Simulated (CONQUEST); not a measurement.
The system is YSn3.

```
CELL_PARAMETERS angstrom
4.70033 0.00000 0.00000
0.00000 4.70033 0.00000
0.00000 0.00000 4.70033
ATOMIC_POSITIONS crystal
Sn 0.50000 0.50000 0.00000
Sn 0.50000 0.00000 0.50000
Sn 0.00000 0.50000 0.50000
Y 0.00000 0.00000 0.00000
```

The cell is a database's computed one.

| Quantity | Value |
| --- | --- |
| Program | CONQUEST 1.3 |
| Task | single point |
| Functional | PBE |
| Potentials or basis | PseudoDojo NC PBE, DZ, grid cutoff 120 Ha |
| k mesh | 5 × 5 × 5 |
| Occupations | fermi-dirac, width 0.05 eV |
| Spin | no spin polarisation |

On this cell: pressure 2.3 GPa; largest force zero by symmetry; band gap on the k mesh none (metal or under the smearing width).

The same run follows on a disturbed copy (atoms moved at random, drawn with an rms of 0.05 Å):

```xyz
4
Lattice="4.7003 0.0000 0.0000 0.0000 4.7003 0.0000 0.0000 0.0000 4.7003" Properties=species:S:1:pos:R:3 pbc="T T T"
Sn    2.2933    2.3514    0.0381
Sn    2.3303    0.0226    2.3894
Sn    4.6762    2.3462    2.3543
Y     0.0332    0.0649    0.0090
```

Task: What does the disturbed cell give?

Result: The energy (extrapolated to zero smearing) moves by +7.7 meV/atom; pressure 2.5 GPa; largest force 0.489 eV/Å; band gap on the k mesh none (metal or under the smearing width).

Forces on the atoms (eV/Å):
```
Sn   0.321  0.236 -0.042
Sn   0.164 -0.158 -0.086
Sn  -0.123  0.254  0.075
Y   -0.359 -0.330  0.042
```

Stress tensor (GPa, compression positive):
```
 2.45  0.09 -0.03
 0.09  2.37  0.03
-0.03  0.03  2.56
```

Caveats: the atomic basis is small; the basis of atomic orbitals isn't converged, which shifts pressures, moduli and gaps.

Time and hardware: two timed runs behind this (PBE single point) took 36 s of wall time each, on one thread of Intel Xeon Platinum 8488C (Sapphire Rapids). Launch command: `OMP_NUM_THREADS=1 Conquest`. The hosts were shared, so the times are rough.
